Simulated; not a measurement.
Calculated coordination and ⁵¹V quadrupole coupling for V2Se2O9

Cell: a refined structure from the COD, ions relaxed with PBE at fixed cell.

Space group P2_1/c (No. 14); a = 8.0560, b = 10.3650, c = 10.2919 Å, β = 126.84°.

```
site  Wyckoff  site symmetry       x       y       z
  V1       4e              1  0.1267  0.5345  0.2784
  V5       4e              1  0.4777  0.6020  0.7068
 Se9       4e              1  0.2563  0.8397  0.3706
Se13       4e              1  0.8189  0.6583  0.3757
 O17       4e              1  0.0507  0.5943  0.1100
 O21       4e              1  0.2562  0.6778  0.4248
 O25       4e              1  0.8629  0.5760  0.2558
 O29       4e              1  0.0059  0.3632  0.2265
 O33       4e              1  0.3622  0.4593  0.3477
 O37       4e              1  0.2737  0.4677  0.5708
 O41       4e              1  0.2551  0.6833  0.7045
 O45       4e              1  0.5822  0.7719  0.7244
 O49       4e              1  0.6003  0.5500  0.8873
```

One atom of each set is listed.

The numbers come from a DFT calculation (PBE, plane waves and PAW, scalar-relativistic, 420 eV cutoff, Γ-centred 3×2×3 k-points, Fermi–Dirac smearing 0.02 eV).

Q(⁵¹V) = -52.00 mb.

(1) Order the V environments from the weakest to the strongest quadrupole coupling.
A. V5: 5 O at 1.59–1.97 Å
B. V1: 5 O at 1.58–2.04 Å

Results:

(1) B (3.23 MHz, η = 0.30), A (4.28 MHz, η = 0.67).

Like point charges on the first shell alone (each adding as 1/d³) would put V1 above V5: the covalent part of each bond and the atoms beyond the first shell count as well.

Cost: the run behind this (52 atoms in its input) took 5.9 min of wall time on 4 threads of Arm Neoverse V2, with a peak memory of 4.5 GiB. Command: `dft run input.yaml --threads 4 --pin off --max-ram 8192MiB --backend cpu --events-out ev --progress --plain --runs-dir out`. The host was shared, and the program was a development build.
